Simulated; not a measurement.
The system is VO.

```
V O
1.0
     0.00000    2.03550    2.03550
     2.03550    0.00000    2.03550
     2.03550    2.03550    0.00000
V O
1 1
Direct
  0.50000 0.50000 0.50000
  0.00000 0.00000 0.00000
```

```yaml
Program: an electronic-structure code
Task: relaxation of cell and atoms
Functional: BLYP
Dispersion: D3(BJ)
Potentials_or_basis: SPMS NC
Cutoff: "1034 eV (not typed: the program's choice for these potentials)"
k_mesh: 11 × 11 × 11
Occupations: methfessel-paxton, width 0.1 eV
Spin: collinear spin, ferromagnetic start
Starting_moments: "[2.0, 0.0] μB"
```

At the start: volume 8.43 Å³/atom.

**Question.** Where does the relaxation end?

**Answer.** It ends after 8 steps and the volume is 9.46 Å³/atom (+12.2 %); space group Fm-3m (No. 225, to 0.05 Å); moment 2.05 μB per cell.

The path:
| step | energy change (eV) | largest force (eV/Å) | volume (Å³) |
| --- | --- | --- | --- |
| 1 | 0.0000 | 0.0000 | 16.87 |
| 2 | -0.0729 | 0.0000 | 17.57 |
| 3 | -0.1148 | 0.0000 | 18.96 |
| 4 | -0.1159 | 0.0000 | 18.83 |
| 5 | -0.1159 | 0.0000 | 18.81 |
| 6 | -0.1271 | 0.0000 | 18.81 |
| 7 | -0.1271 | 0.0000 | 18.92 |
| 8 | -0.1274 | 0.0000 | 18.92 |

Final structure:
```yaml
crystal:
  lattice:
    - [0.00000, 2.11483, 2.11483]
    - [2.11483, 0.00000, 2.11483]
    - [2.11483, 2.11483, 0.00000]
  atoms:
    - { symbol: V, position: [0.50000, 0.50000, 0.50000] }
    - { symbol: O, position: [0.00000, 0.00000, 0.00000] }
```

Caveat: the potentials were made for another functional, which shifts forces and pressure; the plane-wave basis is chosen anew once the cell has moved, so the energies of steps on either side of that aren't comparable; the pressure holds a Pulay correction of +0.5 GPa for the finite cutoff; pairwise dispersion overbinds metals, which lowers pressure and volume.

The BLYP+D3(BJ) cell relaxation behind this (2 atoms in its input) took 76 s of wall time on one thread of Arm Neoverse V2. Command: `dft run input.yaml --threads 1 --pin off --max-ram 2560MiB --backend cpu --events-out ev --progress --plain --runs-dir out`. The host was shared with other jobs. The program was a development build.
